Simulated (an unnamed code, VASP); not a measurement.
# One calculation of Mg3Sb2, two programs

```
Sb Mg
1.0
     4.58200    0.00000    0.00000
    -2.29100    3.96813    0.00000
     0.00000    0.00000    7.24400
Sb Mg
2 3
Direct
  0.66667 0.33333 0.76500
  0.33333 0.66667 0.23500
  0.00000 0.00000 0.00000
  0.66667 0.33333 0.37000
  0.33333 0.66667 0.63000
```

Alike in both runs: task relaxation of cell and atoms; functional PBE; k mesh 7 × 7 × 4; occupations fermi-dirac, width 0.05 eV; no spin polarisation.

|  | VASP | unnamed code |
| --- | --- | --- |
| version | VASP 6.6.1 | unnamed code |
| potentials or method | VASP PAW PBE potentials, release 64 (Sb, Mg) | unnamed-code PAW |
| plane-wave cutoff (eV) | 580 | 420 |
| valence electrons in the cell | 16 | 60 |

```csv
,VASP,unnamed code,unnamed code less VASP
"gap on the k mesh at the Fermi level, each at its own relaxed structure (eV)",0.20,0.21,+0.014
relaxed volume (Å³/atom),26.61,26.60,-0.010
relaxed cell length with the largest relative difference (Å),7.279,7.266,-0.0122
energy change over the relaxation (meV/atom),-8,-7,+0.5
```

The two sets of potentials don't hold the same shells in valence.

Caveats: spin-orbit coupling is left out, which moves the levels of the heavy elements; an odd mesh through Γ misses points on the zone boundary, where band edges often lie (VASP); odd divisions of the mesh miss points on the zone boundary, where band edges often lie, so the gap on the mesh can be too wide (unnamed code); the plane-wave basis is chosen anew once the cell has moved, so the energies of steps on either side of that aren't comparable (unnamed code). PBE usually gives volumes a little too large and moduli too small. Zero-point motion and thermal expansion aren't in these numbers.

Cost of the runs:

|  | VASP | unnamed code |
| --- | --- | --- |
| wall time | not given | 23 s |
| run on | 1 core | 2 threads |
| processor | Intel Xeon Platinum 8488C (Sapphire Rapids) | Arm Neoverse V1 |
| launch command | `mpirun -np 1 vasp_std > vasp.out` | `dft run input.yaml --threads 2 --pin off --max-ram 5632MiB --backend cpu --events-out ev --progress --plain --runs-dir out` |

Each run was timed once on a shared host, so it is rough. The unnamed code's time covers its whole relaxation, of 5 steps. The unnamed code was a development build.
